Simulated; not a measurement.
A run on Nb2O5 (C2/m) from a database of computed structures left the output below. The geometry is the r2SCAN minimum.

The cell:
```cif
data_structure
_symmetry_space_group_name_H-M 'P 1'
_symmetry_Int_Tables_number 1
_cell_length_a 6.7248
_cell_length_b 6.7248
_cell_length_c 3.9826
_cell_angle_alpha 90.674
_cell_angle_beta 90.674
_cell_angle_gamma 33.035
_cell_volume 98.18
loop_
_atom_site_label
_atom_site_type_symbol
_atom_site_fract_x
_atom_site_fract_y
_atom_site_fract_z
_atom_site_occupancy
Nb1 Nb 0.85365 0.85365 0.93349 1
Nb2 Nb 0.14635 0.14635 0.06651 1
O1 O 0.85122 0.85122 0.48794 1
O2 O 0.14878 0.14878 0.51206 1
O3 O 0.00000 0.00000 0.00000 1
O4 O 0.68479 0.68479 0.00399 1
O5 O 0.31521 0.31521 0.99601 1
```

The output, standing remarks left out:
```
scf.n_extra_bands = 5 over 28 filled bands (N_el = 56.0): the run solves 33 bands
Pseudopotential: Nb, paw, valence charge 13, recommended cutoff 420 eV
Pseudopotential: O, paw, valence charge 6, recommended cutoff 420 eV
Crystal: 7 atoms, lattice volume = 98.178 Å³
Basis set: ecut = 420 eV, 1943 PW (Γ)
Bands: 33, of which v1, the nominal top of the filled ones, is band 28 counted from 1 (27 counted from 0)
Symmetry: 4 space group operations
Space group: C2/m (ITA 12)
k-points: 24 of 64
Exchange kernel: α = 0.2500, full range, Wigner–Seitz truncation, v(0) = 11357.5236 eV·Å³, q-mesh 4×4×4
preconditioner: auto → none  [insulator: Δε(μ)=4.933 eV  ℏωp=23.7 eV]
hybrid outer 1: dexx = +5.523e-2 eV, tail = 8.74e-5 eV
hybrid outer 2: dexx = +5.835e-6 eV, tail = 2.93e-8 eV, Δε = 2.71e-3 eV, ΔF = 1.22e-2 eV/Å
hybrid outer 3: dexx = +2.350e-9 eV, tail = 1.73e-9 eV, Δε = 6.46e-5 eV, ΔF = 2.12e-4 eV/Å
Free energy (F): -11950.866188 eV
Fermi energy:    4.865291 eV
--- Forces (eV/Å), atoms counted from 1 ---
  atom   1  Nb      0.07205      0.00000    -0.43796
  atom   2  Nb    -0.07205      0.00000      0.43796
  atom   3  O       0.02326      0.00000      0.57008
  atom   4  O     -0.02326      0.00000    -0.57008
  atom   5  O       0.00000      0.00000      0.00000
  atom   6  O       0.05093      0.00000      0.03229
  atom   7  O     -0.05093      0.00000    -0.03229
--- Stress (GPa, compression-positive) ---
       -2.735175       0.000000      -0.077355
        0.000000      -1.771091       0.000000
       -0.077355       0.000000      -4.257746
  P = ⅓ Tr σ = -2.9213 GPa (-29.213 kbar)
--- Band table (eV; the first three rows and the last of 24) ---
  k-point 0: bands = […, 3.2567, 3.3383, 3.6226, 3.6886, 3.8960, 4.0571, 9.6066, 9.9432, 10.2692, 11.6231, …]
  k-point 1: bands = […, 2.9286, 3.1291, 3.2212, 3.4899, 3.6371, 4.2370, 10.3686, 11.0038, 11.3042, 12.2019, …]
  k-point 2: bands = […, 2.5516, 2.7548, 2.9645, 3.4261, 3.7040, 4.6666, 10.8313, 11.9691, 12.3017, 12.8377, …]
  k-point 23: bands = […, 2.3829, 3.2243, 3.2348, 3.3157, 3.7406, 4.7340, 10.6059, 11.9854, 12.1262, 12.5850, …]
```

Levels at the listed points, from bands.tsv (eV from the Fermi energy, bands near the gap, counted from 0):
```tsv
# k_distance	band_23	band_24	band_25	band_26	band_27	band_28	band_29	band_30	band_31
# fermi_ev = 4.865291
# [0, 0, 0] at k_distance = 0.000000
# [-0.271988318, 0.271988318, 0] at k_distance = 0.893838
# [-0.728011682, -0.271988318, 0] at k_distance = 1.402126
# [-0.5, -0.5, 0] at k_distance = 2.151443
# [-0.5, -0.5, 0.5] at k_distance = 2.940328
# [-0.7288846746, -0.2711153254, 0.5] at k_distance = 3.692515
# [-0.2711153254, 0.2711153254, 0.5] at k_distance = 4.199201
# [0, 0, 0.5] at k_distance = 5.090170
# [-0.5, 0, 0.5] at k_distance = 5.947116
# [0, 0.5, 0.5] at k_distance = 6.434425
# levels_relative_to = fermi_ev
0.000	-1.527	-1.243	-1.177	-0.969	-0.808	4.741	5.078	5.404	6.758
0.894	-1.773	-1.248	-1.133	-1.128	-0.981	4.999	5.183	6.258	6.328
1.402	-1.773	-1.248	-1.133	-1.128	-0.981	4.999	5.183	6.258	6.328
2.151	-1.401	-1.287	-1.244	-1.141	-0.910	4.478	5.082	5.374	6.618
2.940	-1.641	-1.630	-1.550	-1.125	-0.131	5.741	7.120	7.261	7.720
3.693	-2.439	-1.864	-0.438	-0.122	-0.053	5.271	6.776	7.287	7.875
4.199	-2.439	-1.864	-0.438	-0.122	-0.053	5.271	6.776	7.287	7.875
5.090	-2.110	-1.901	-1.439	-1.161	-0.199	5.966	7.104	7.436	7.972
5.947	-2.316	-1.606	-0.464	-0.161	0.000	5.202	6.843	7.315	7.901
6.434	-2.316	-1.606	-0.464	-0.161	0.000	5.202	6.843	7.315	7.901
```
In order the rows are Γ, C, C₂, Y₂, M₂, D, D₂, A, L₂, L₂.

Problem. What input produced it? Give the YAML.

Solution.
```yaml
crystal:
  # lattice and atoms as above
kpoints:
  mp_grid: { grid: [4, 4, 4] }
  band_path:
    path:
      - [0.0, 0.0, 0.0]
      - [-0.271988318, 0.271988318, 0.0]
      - [-0.728011682, -0.271988318, 0.0]
      - [-0.5, -0.5, 0.0]
      - [-0.5, -0.5, 0.5]
      - [-0.7288846746, -0.2711153254, 0.5]
      - [-0.2711153254, 0.2711153254, 0.5]
      - [0.0, 0.0, 0.5]
      - [-0.5, 0.0, 0.5]
      - [0.0, 0.5, 0.5]
    npoints: 1
hamiltonian:
  xc: pbe0
scf:
  occupations: { method: fixed }
  n_extra_bands: 5
output:
  forces: true
  stress: true
  eigenvalues: true
```
The exchange loop shows exact exchange. A single point prints forces and stress when the output block asks for them. The lines shown narrow the functional down without fixing it; this is the one that was run. Keys that only write grids to files are left aside. Not every key shows in the log; this is the file that was used.

Wall time 59 s on 1 × NVIDIA H100 80GB HBM3 with 2 threads of AMD EPYC 7R13 Processor (Zen 3), on a shared host; peak host memory 2.6 GiB.

Calculated for a static, non-magnetic cell.

The runs are scalar-relativistic, without spin-orbit coupling.

The program warns that its thresholds are loose for a hybrid's stress.

The meshes of the hybrids are coarse, so their gaps aren't converged to the digits shown.
